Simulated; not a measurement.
## Hf2Au: what symmetry allows forces and stress to be

```xyz
3
Lattice="-1.6155 1.6155 5.8029 1.6155 -1.6155 5.8029 1.6155 1.6155 -5.8029" Properties=species:S:1:pos:R:3 pbc="T T T"
Hf    0.0000    0.0000    3.9459
Hf    0.0000    0.0000    7.6598
Au    0.0000    0.0000    0.0900
```

The calculation used an electronic-structure code, DFT PBE, scalar-relativistic, plane waves, PAW.

Cutoff 420 eV; k points 16×16×16 on the computed 3-atom cell (Γ-centred); Gaussian smearing, width 0.10 eV; no spin polarisation.

This distorted cell has space group I4mm, with 8 operations.

Problem. Without a calculation: in which directions can each atom feel a force?

Solution. A force must be left unchanged by every operation that keeps its atom in place, so it lies in the space that those operations leave fixed. Atoms that the group maps onto each other feel forces of one size.
| atom | site symmetry | operations at the site | equivalent to atom | allowed force (Cartesian) |
| --- | --- | --- | --- | --- |
| Hf1 | 4mm | 8 | 1 | along (0.00, 0.00, 1.00) |
| Hf2 | 4mm | 8 | 2 | along (0.00, 0.00, 1.00) |
| Au3 | 4mm | 8 | 3 | along (0.00, 0.00, 1.00) |

That leaves 3 independent force components of 9, tied by 1 condition that the forces sum to zero, so 2 remain. A relaxation in this cell that keeps the symmetry moves the atoms in these directions alone.

Problem. And the stress tensor?

Solution. It must be invariant under the point group, which leaves 2 independent components: yz, xz, xy vanish; xx = yy.

Problem. Do the computed values obey this?

Solution. Yes. Forces (eV/Å):
```
Hf1  0.000  0.000 -0.325
Hf2  0.000  0.000  0.667
Au3  0.000  0.000 -0.342
```

Stress (GPa, compression positive, xx yy zz yz xz xy): 3.52 3.52 3.24 0.00 0.00 0.00. The program imposes the same operations on density, forces and stress, so this confirms the analysis and is no independent test of the calculation.

Spin–orbit coupling is left out, which can shift energies with elements as heavy as these.

The PBE single point behind this (3 atoms in its input) took 26 s of wall time on one thread (processor not recorded). The program was a development build.
